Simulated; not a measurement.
**Density of states of Ag3Sb**

```cif
data_structure
_symmetry_space_group_name_H-M 'P 1'
_symmetry_Int_Tables_number 1
_cell_length_a 2.9900
_cell_length_b 4.8200
_cell_length_c 5.2250
_cell_angle_alpha 90.000
_cell_angle_beta 90.000
_cell_angle_gamma 90.000
_cell_volume 75.30
loop_
_atom_site_label
_atom_site_type_symbol
_atom_site_fract_x
_atom_site_fract_y
_atom_site_fract_z
_atom_site_occupancy
Ag1 Ag 0.50000 0.00000 0.50000 1
Ag2 Ag 0.00000 0.50000 0.35000 1
Ag3 Ag 0.50000 0.50000 0.83000 1
Sb1 Sb 0.00000 0.00000 0.00000 1
```

The runs use the primitive cell with vectors (2.990, 0.000, 0.000), (0.000, 4.820, 0.000), (0.000, 0.000, 5.225) Å, to which the k mesh refers.

The conventional cell has a = 2.990 Å, b = 4.820 Å, c = 5.225 Å, α = 90.00°, β = 90.00°, γ = 90.00°. Around Ag (atom 1) lie 8 Ag at 2.94 to 2.99 Å and 4 Sb at 3.01 Å. Ag (atom 2) has 10 Ag at 2.92 to 3.10 Å and 2 Sb at 3.03 Å as nearest neighbours. Around Ag (atom 3) lie 8 Ag at 2.92 to 3.10 Å and 4 Sb at 2.97 Å. Sb (atom 4) has 10 Ag at 2.97 to 3.03 Å and 2 Sb at 2.99 Å as nearest neighbours.

The geometry is COD entry 1011092, unchecked; take it as a test cell. It is an old determination, and later ones may differ.

Spin–orbit coupling is left out, though it moves levels of the heavy atoms by tenths of an eV or more.

Computed with an electronic-structure code, DFT, PBE, all-electron LAPW, scalar-relativistic.

The runs use a Γ-centred 14×9×8 k mesh, Fermi–Dirac smearing of 0.05 eV, basis error target 1 meV/atom, no spin polarisation.

States per eV and cell, averaged over 0.4 eV, from -12.2 to 4.8 eV, with energies (bin centres) from the Fermi level; empty bins are left out. The partial columns, the largest 4 alone, are projections on Löwdin-orthogonalised atomic shells (those that the program's projection atoms carry: the occupied ones and, for some elements, an empty d or f shell; other empty shells have no column), summed over atoms of an element. Weights on diffuse s and p shells depend on that basis and aren't pure angular character.

```tsv
E (eV)	total	Ag 4d	Sb 5p	Ag 5s	Sb 5s
-12.1	0.17	0.01	0.00	0.05	0.10
-11.7	1.02	0.04	0.03	0.22	0.72
-11.3	0.85	0.04	0.07	0.13	0.61
-10.9	0.57	0.04	0.08	0.07	0.38
-10.5	0.48	0.04	0.07	0.05	0.31
-10.1	0.44	0.05	0.07	0.04	0.28
-9.7	0.44	0.06	0.06	0.03	0.29
-9.3	0.56	0.10	0.05	0.03	0.38
-8.9	0.48	0.09	0.02	0.02	0.34
-7.3	0.16	0.02	0.06	0.08	0.00
-6.9	1.26	0.35	0.44	0.43	0.02
-6.5	3.28	1.69	0.88	0.64	0.04
-6.1	8.63	6.90	0.97	0.69	0.03
-5.7	10.18	9.31	0.44	0.35	0.04
-5.3	10.32	9.51	0.45	0.26	0.04
-4.9	11.26	10.58	0.35	0.22	0.04
-4.5	12.14	11.53	0.24	0.24	0.06
-4.1	10.74	10.16	0.21	0.20	0.11
-3.7	8.42	8.00	0.18	0.12	0.09
-3.3	2.64	1.96	0.35	0.22	0.08
-2.9	2.20	1.20	0.59	0.28	0.09
-2.5	1.33	0.52	0.45	0.23	0.09
-2.1	1.37	0.45	0.55	0.24	0.07
-1.7	1.38	0.37	0.54	0.30	0.08
-1.3	1.34	0.29	0.54	0.33	0.09
-0.9	1.31	0.23	0.54	0.32	0.10
-0.5	1.21	0.18	0.43	0.37	0.08
-0.1	1.14	0.14	0.37	0.36	0.05
0.3	1.09	0.12	0.39	0.35	0.04
0.7	1.77	0.17	0.66	0.55	0.08
1.1	1.22	0.11	0.46	0.38	0.05
1.5	0.59	0.04	0.19	0.22	0.03
1.9	1.09	0.06	0.28	0.45	0.03
2.3	1.78	0.10	0.42	0.76	0.03
2.7	1.60	0.08	0.38	0.64	0.02
3.1	1.76	0.07	0.33	0.71	0.01
3.5	1.79	0.06	0.32	0.69	0.01
3.9	1.98	0.05	0.36	0.59	0.01
4.3	1.83	0.04	0.41	0.42	0.01
4.7	1.85	0.03	0.39	0.34	0.01
```

(1) Where is the centre of the filled Ag 4d states between -14 eV and the top of the filled states?

Results:

(1) -4.77 eV from the Fermi level.

Cost: the run behind this (4 atoms in its input) took 8 min on one thread of Arm Neoverse V1. Command: `dft run input.yaml --threads 1 --pin off --max-ram 3072MiB --backend cpu --events-out ev --progress --plain --runs-dir out`. The host was shared, and the program was a development build.
